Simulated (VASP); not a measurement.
Te2Pd (Merenskyite):

```
Te Pd
1.0
     4.03650    0.00000    0.00000
    -2.01825    3.49571    0.00000
     0.00000    0.00000    5.12620
Te Pd
2 1
Cartesian
  0.0000 2.3305 1.2815
  2.0183 1.1652 3.8446
  0.0000 0.0000 0.0000
```

| Item | Value |
| --- | --- |
| Program | VASP 6.6.1 |
| Task | relaxation of cell and atoms |
| Functional | rev-vdW-DF2 |
| Potentials or basis | VASP PAW PBE potentials, release 64 (Te, Pd) |
| Cutoff | 600 eV |
| k mesh | 12 × 12 × 7 |
| Occupations | methfessel-paxton, width 0.1 eV |
| Spin | no spin polarisation |

At the start: pressure 5.4 GPa; volume 24.11 Å³/atom.

How do energy, volume and symmetry change on relaxing?

Over 11 steps the energy falls by 37.2 meV/atom and the volume is 24.71 Å³/atom (+2.5 %); space group P-3m1 (No. 164, to 0.05 Å).

The path:
| step | energy change (eV) | largest force (eV/Å) | pressure (GPa) | volume (Å³) |
| --- | --- | --- | --- | --- |
| 1 | 0.0000 | 1.0058 | 5.43 | 72.33 |
| 2 | 0.0138 | 0.2403 | -5.52 | 81.23 |
| 3 | -0.0859 | 0.3248 | -0.66 | 76.36 |
| 4 | -0.0859 | 0.3363 | -0.54 | 76.28 |
| 5 | -0.0975 | 0.2591 | -0.40 | 75.72 |
| 6 | -0.1104 | 0.0467 | 0.12 | 74.36 |
| 7 | -0.1104 | 0.0357 | 0.15 | 74.28 |
| 8 | -0.1110 | 0.0229 | -0.33 | 74.54 |
| 9 | -0.1110 | 0.0126 | -0.23 | 74.49 |
| 10 | -0.1116 | 0.0091 | -0.08 | 74.24 |
| 11 | -0.1117 | 0.0078 | -0.03 | 74.12 |

Final structure:
```cif
data_structure
_symmetry_space_group_name_H-M 'P 1'
_symmetry_Int_Tables_number 1
_cell_length_a 4.0731
_cell_length_b 4.0731
_cell_length_c 5.1586
_cell_angle_alpha 90.000
_cell_angle_beta 90.000
_cell_angle_gamma 120.000
_cell_volume 74.12
loop_
_atom_site_label
_atom_site_type_symbol
_atom_site_fract_x
_atom_site_fract_y
_atom_site_fract_z
_atom_site_occupancy
Te1 Te 0.33333 0.66667 0.26693 1
Te2 Te 0.66667 0.33333 0.73307 1
Pd1 Pd 0.00000 0.00000 0.00000 1
```

Caveat: the PAW data sets were made with another functional, which shifts forces and pressure a little.

Time and hardware: the rev-vdW-DF2 cell relaxation behind this (3 atoms in its input) took 16 min of wall time on one MPI rank of Intel Xeon Platinum 8488C (Sapphire Rapids). Launch command: `mpirun -np 1 vasp_std > vasp.out`. The host was shared, so the time is rough.
